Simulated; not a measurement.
Calculated with an electronic-structure code: Ba₂CaTeO₆, settings compared

Launch command:

```bash
dft run input.yaml --threads 1 --pin off --max-ram 2560MiB --backend cpu --events-out ev --progress --plain --runs-dir out
```

The input file (plane waves):

```yaml
crystal:
  lattice:
    - [0.0, 4.231999, 4.231999]
    - [4.231999, 0.0, 4.231999]
    - [4.231999, 4.231999, 0.0]
  atoms:
    - { symbol: Ba, position: [0.25, 0.25, 0.25] }
    - { symbol: Ba, position: [0.75, 0.75, 0.75] }
    - { symbol: Ca, position: [0.0, 0.0, 0.0] }
    - { symbol: Te, position: [0.5, 0.5, 0.5] }
    - { symbol: O, position: [0.731, 0.269, 0.269] }
    - { symbol: O, position: [0.269, 0.731, 0.269] }
    - { symbol: O, position: [0.269, 0.731, 0.731] }
    - { symbol: O, position: [0.731, 0.269, 0.731] }
    - { symbol: O, position: [0.269, 0.269, 0.731] }
    - { symbol: O, position: [0.731, 0.731, 0.269] }
  symmetry: { tolerance: 0.0003 }
kpoints:
  mp_grid: { grid: [4, 4, 4], shift: [0, 0, 0] }
magnetization:
  spin_polarized: false
scf:
  occupations: { method: cold, width: 0.0763 }
hamiltonian:
  pseudopotentials: { kind: paw }
  xc: r2scan
total_charge: -1
basis:
  ecutwfc: 500
output:
  forces: true
  stress: true
  eigenvalues: true
```

Origin of the cell: a database entry, scaled a little.

Output of this run (shortened):

```
SCF iter   1: F=—  HF=-24154.235591 eV  Δρ=2.31e-2  dr2=4.76e-1  dr2_τ=3.38e-1
SCF iter   2: F=—  HF=-24154.471401 eV  S|Δr|=    0.00e0  Δρ=1.16e-2  dr2=1.68e-1  dr2_τ=6.93e-3  defer=17
SCF iter   3: F=—  HF=-24154.416011 eV  S|Δr|=    0.00e0  Δρ=6.54e-3  dr2=5.15e-2  dr2_τ=8.95e-3  defer=9
SCF iter   4: F=—  HF=-24154.403376 eV  S|Δr|=    0.00e0  Δρ=1.04e-3  dr2=1.55e-3  dr2_τ=1.44e-4  defer=17
SCF iter   5: F=—  HF=-24154.403771 eV  S|Δr|=    0.00e0  Δρ=2.48e-4  dr2=7.67e-5  dr2_τ=7.82e-6  defer=17
SCF iter   6: F=—  HF=-24154.403894 eV  S|Δr|=    0.00e0  Δρ=6.11e-5  dr2=7.36e-6  dr2_τ=3.37e-7  defer=17
SCF iter   7: F=—  HF=-24154.403894 eV  S|Δr|=    0.00e0  Δρ=1.97e-5  dr2=5.51e-7  dr2_τ=4.88e-8  defer=17
SCF iter   8: F=-24154.403894 eV  HF=-24154.403894 eV  S|Δr|=    0.00e0  Δρ=3.85e-6  dr2=1.80e-8  dr2_τ=1.77e-9
SCF 1 converged in 8 iterations: F = -24154.403894 eV  dr2 = 1.80e-8
SCF converged after 8 iterations
Stability not checked: this state was not tested for a lower state beside it, because cold or Methfessel-Paxton smearing, or corrected tetrahedra, fill the levels in a way that the test cannot read (fill_not_monotonic; […]
Free energy (F): -24154.403894 eV
Harris-Foulkes:  -24154.403894 eV  (|F-HF|=8.79e-9)
Internal energy: -24154.392845 eV  (E = F + TS)
E sigma→0 (E₀):  -24154.400211 eV
Entropy (-TS):   -0.011049 eV (-1.105 meV/atom)
Fermi energy:    13.536803 eV
--- Per-component energies (eV) ---
  E_band       = -368.575741
  E_kinetic    = 1887.764901
  E_local      = -4735.915628  (includes V_loc(G=0)·N_el)
  E_nonlocal   = 151.563576
  E_hartree    = 2132.228418
  E_xc         = -1025.633491
  E_vxc        = -1262.779736  (∫ρ·V_xc dr)
  E_paw        = -17017.151908  (= ΣΔE_a)
  E_vpaw       = -749.069954  (= ΣTr[D̂ρ^β])
  E_aug_tail   = 0.006119  (compensation charges beyond the density's cutoff)
  E_vtau       = 75.399686  (kinetic-family band-sum trace: ∫τ·v_τ [+ j·A + Jᵃ·Aᵃ] dr)
  E_ewald      = -5547.268208
  E_core_change = 0.013377  (= ΣΔE_core)
  E_smearing   = -0.011049  (= −TS)
  E_deformation_potential = -19.048121  (in the stress; not in F)
  Σ components = -24154.403894   (vs F -24154.403894, Δ=0.00e0)
[… 6 lines left out …]
  atom   6  O      0.000000    -2.162845    -0.000000
  atom   7  O      2.162845     0.000000    -0.000000
  atom   8  O      0.000000     2.162845     0.000000
  atom   9  O      0.000000     0.000000    -2.162845
  atom  10  O     -0.000000    -0.000000     2.162845
  max |Σ_I F_I| component: 4.44e-16 eV/Å
--- Stress (GPa, compression-positive) ---
        2.243617      -0.000000      -0.000000
        0.000000       2.243617      -0.000000
        0.000000      -0.000000       2.243617
  P = ⅓ Tr σ = 2.2436 GPa (22.436 kbar)
```

The same input was run again with these changes:

1. `basis.ecutwfc` 500 → "550 eV"
2. `kpoints.mp_grid.grid` [4, 4, 4] → [6, 6, 6]
3. `kpoints.mp_grid.grid` [4, 4, 4] → [5, 5, 5]
4. `basis.xc_grid` default → 4

| run | end | SCF iterations | P (GPa) | max force component (eV/Å) | moment (μB) | ΔE(σ→0) (meV/atom) |
| --- | --- | --- | --- | --- | --- | --- |
| base | converged | 8 | – | 2.163 | – | 0 |
| 1 | converged | 8 | – | 2.162 | – | -1.00 |
| 2 | converged | 7 | – | 2.201 | – | -1.94 |
| 3 | converged | 9 | – | 2.209 | – | -0.06 |
| 4 | converged | 8 | – | 2.163 | – | 0.00 |

Energies are compared only where functional, datasets, charge and starting cell are the same.

Caveats of the base run: charged cell with a uniform background, whose pressure depends on convention; no moments, though an odd count or open d shells may carry them; no spin-orbit coupling, though heavy elements are present; the k mesh is coarse if the cell is a metal.

The base run took 21 s on 1 thread of Arm Neoverse N1, on a shared host, peak memory 0.84 GiB, from the program's own first density.
